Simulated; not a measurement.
# Relaxing InBi

**What was measured.** A cell as deposited of tetragonal InBi (space group P4/nmm), temperature not stated, from the Crystallography Open Database (1963), has a, c = 5.005, 4.771 Å and 29.88 Å³/atom.

The computed numbers are results of PBE, scalar-relativistic (no spin polarisation) in a plane-wave PAW code at 420 eV, 8×8×8 k-mesh, Gaussian smearing of 0.05 eV. The datasets are the program's generated set soft_2.

The chain of runs began from a cell as deposited in COD, expanded in volume. Of that entry: the entry's cell lengths or inner coordinates differ somewhat from later room-temperature determinations.

Starting cell, 1 % over the database's volume:

```
In Bi
1.0
     4.98852    0.00000    0.00000
     0.00000    4.98852    0.00000
     0.00000    0.00000    4.84605
In Bi
2 2
Direct
  0.00000 0.00000 0.00000
  0.50000 0.50000 0.00000
  0.00000 0.50000 0.38550
  0.50000 0.00000 0.61450
```

The steps in volume:

```tsv
run	level	k-mesh	kind	V (Å³/atom)	P (GPa)	E − E(final) (meV/atom)	gap on the mesh (eV)
1	PBE	8×8×8	cell and atoms relaxed	31.15	0.0	0.0	metal
```

The final structure (symmetry read at 0.01 Å). It takes space group P4/nmm (No. 129, tetragonal). The conventional cell has a = 4.983 Å, b = 4.983 Å, c = 5.018 Å, α = 90.00°, β = 90.00°, γ = 90.00°. In (site symmetry -4m2) has 4 Bi at 3.18 Å and 4 In at 3.52 Å as nearest neighbours. Bi (site symmetry 4mm) is surrounded by 4 In at 3.18 Å. (Shells end 15 % past the nearest neighbour.)

```json
{"atom": "In", "site": "2a", "symmetry": "-4m2", "x": "0.0000", "y": "0.0000", "z": "0.0000"}
{"atom": "Bi", "site": "2c", "symmetry": "4mm", "x": "0.0000", "y": "0.5000", "z": "0.3935"}
```

- At the final geometry the gap, band path included, is zero (metallic).
- The equation of state gives B0 = 33 GPa.
- Against the elements' standard states, run alike and uncorrected, the formation energy is 0.00 eV/atom.
- The runs in the table took roughly 1 core-minutes.

**Against experiment.** PBE gives 4.983, 5.018 Å and 31.15 Å³/atom, +4.3 % in volume (+1.4 % in length) from the database's cell. The axes miss by −0.4 %, +5.2 %, so errors cancel in the volume. PBE usually overestimates volumes by a few per cent. The static lattice also lacks zero-point motion and thermal expansion, roughly 1.2 to 3.1 % in volume at 300 K (room temperature assumed) by Grüneisen's rule, γ·3k_BT/(B0·V0) with γ of 1 to 2.5, so its own overestimate is larger than the figure. Spin–orbit coupling, left out, also moves the volume of such heavy elements' compounds.

The equation of state has an unusual shape (B0′ outside 2.8 to 7.5), so B0 is less sure. These numbers lack spin–orbit coupling.

Hardware used for the timed runs behind this: 4 threads of Intel Xeon 6975P-C (Granite Rapids). The hosts were shared with other jobs. The program was a development build.
